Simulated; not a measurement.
CuO:

```
CELL_PARAMETERS angstrom
2.34465 -1.71340 0.00000
2.34465 1.71340 0.00000
-0.86055 0.00000 5.05944
ATOMIC_POSITIONS crystal
Cu 0.00320 0.49680 0.00000
Cu 0.49680 0.00320 0.50000
O 0.57140 0.40560 0.25370
O 0.40560 0.57140 0.75370
```

Base run:

```yaml
Program: an electronic-structure code
Functional: LDA
Potentials_or_basis: built-in PAW
Cutoff: "420 eV (not typed: the program's choice for these potentials)"
k_mesh: 10 × 10 × 5
Occupations: fermi-dirac, width 0.05 eV
Spin: no spin polarisation
```

Its results: band gap on the k mesh none (metal or under the smearing width); pressure -9.6 GPa; largest force 0.790 eV/Å.

**Question.** After a change of settings the same cell gave: band gap on the k mesh none (metal or under the smearing width); pressure 5.7 GPa; largest force 0.761 eV/Å. Which change was it?
A. functional from LDA to PBE; cutoff from 420 eV (not typed: the program's choice for these potentials) to 800 eV
B. functional from LDA to PBEsol; hubbard terms from none to Cu d U = 5.3 eV; hubbard projectors from none to ortho-atomic (the default)
C. functional from LDA to r2SCAN; cutoff from 420 eV (not typed: the program's choice for these potentials) to 500 eV (not typed: the program's choice for these potentials); hubbard terms from none to Cu d U = 4.5 eV; hubbard projectors from none to ortho-atomic (the default)
D. functional from LDA to PBEsol

**Answer.** A.

PBE binds less tightly than LDA, so the same cell stands under more pressure.

Caveats: the run has no spin polarisation; semilocal functionals often make such compounds metallic where correlation or magnetic order opens a gap, which also shifts bond lengths; the PAW data sets come from PBE, with cores solved anew for the run's functional, which leaves a small shift of forces and pressure (some runs).

Time and hardware: 11 timed runs behind this (inputs of 4 atoms) took 1.4 to 54 s of wall time each (median 19 s), on 2 threads of Arm Neoverse V1 or Arm Neoverse V2. For example: PBE single point (3 runs), 1.4 to 22 s each; PBEsol band structure, 16 s; LDA band structure, 18 s; PBEsol+U band structure, 18 s; r2SCAN+U band structure, 40 s; PBE band structure (2 runs), 52 to 54 s each. The times give a sense of scale, and aren't a controlled comparison. The hosts were shared, so the times are rough. The program was a development build.
